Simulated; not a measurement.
Input, command and steps of a relaxation.

```yaml
crystal:
  lattice:
    - [3.0141409323, 0.0, 0.0]
    - [0.0, 3.0141409323, 0.0]
    - [0.0, 0.0, 3.3095474406]
  atoms:
    - { symbol: Ti, position: [0.5, 0.5, 0.5] }
    - { symbol: Rh, position: [0.0, 0.0, 0.0] }
basis:
  ecutwfc: 420
kpoints:
  mp_grid: { grid: [18, 18, 16] }
hamiltonian:
  xc: pbesol
scf:
  occupations: { method: gaussian, width: 0.1 }
output:
  forces: true
  stress: true
  eigenvalues: true
relax:
  adjacent_minimum: "off"
  f_tol: 0.008
  max_steps: 40
  cell: { stress_tol: 0.015, fix: [a, b, gamma] }
```

```bash
dft run input.yaml --threads 1 --pin off --max-ram 2560MiB --backend cpu --events-out ev --progress --plain --runs-dir out
```

Level of theory: DFT PBEsol, scalar-relativistic, plane waves, PAW.

Of 5 frames 5 are shown, positions in Å and forces in eV/Å; the SCF threshold varies from step to step. Steps run on the plane waves of an earlier cell, with a Pulay correction in the pressure. The basis is chosen afresh for the last frame, the zero of the energies, and at times for earlier ones too; energy and pressure can step there, also at an unchanged geometry. Where two frames share a geometry here, they differ by under 2 meV/atom and 0.3 GPa.

```xyz
2
Lattice="3.0141 0.0000 0.0000 0.0000 3.0141 0.0000 0.0000 0.0000 3.3095" Properties=species:S:1:pos:R:3:forces:R:3 pbc="T T T" step=1 free_energy_over_end_meV_per_atom=7.45 pressure_GPa=-7.55
Ti    1.5071    1.5071    1.6548    0.0000    0.0000    0.0000
Rh    0.0000    0.0000    0.0000    0.0000    0.0000    0.0000
2
Lattice="3.0141 0.0000 0.0000 0.0000 3.0141 0.0000 0.0000 0.0000 3.1969" Properties=species:S:1:pos:R:3:forces:R:3 pbc="T T T" step=2 free_energy_over_end_meV_per_atom=0.35 pressure_GPa=-0.82
Ti    1.5071    1.5071    1.5985    0.0000    0.0000    0.0000
Rh    0.0000    0.0000    0.0000    0.0000    0.0000    0.0000
2
Lattice="3.0141 0.0000 0.0000 0.0000 3.0141 0.0000 0.0000 0.0000 3.2210" Properties=species:S:1:pos:R:3:forces:R:3 pbc="T T T" step=3 free_energy_over_end_meV_per_atom=-0.12 pressure_GPa=-2.38
Ti    1.5071    1.5071    1.6105    0.0000    0.0000    0.0000
Rh    0.0000    0.0000    0.0000    0.0000    0.0000    0.0000
2
Lattice="3.0141 0.0000 0.0000 0.0000 3.0141 0.0000 0.0000 0.0000 3.2198" Properties=species:S:1:pos:R:3:forces:R:3 pbc="T T T" step=4 free_energy_over_end_meV_per_atom=-0.12 pressure_GPa=-2.30
Ti    1.5071    1.5071    1.6099    0.0000    0.0000    0.0000
Rh    0.0000    0.0000    0.0000    0.0000    0.0000    0.0000
2
Lattice="3.0141 0.0000 0.0000 0.0000 3.0141 0.0000 0.0000 0.0000 3.2198" Properties=species:S:1:pos:R:3:forces:R:3 pbc="T T T" step=5 free_energy_over_end_meV_per_atom=0.00 pressure_GPa=-2.29
Ti    1.5071    1.5071    1.6099    0.0000    0.0000    0.0000
Rh    0.0000    0.0000    0.0000    0.0000    0.0000    0.0000
```

It took 58 s on 1 thread of Arm Neoverse V2 (shared host), peak memory 0.54 GiB.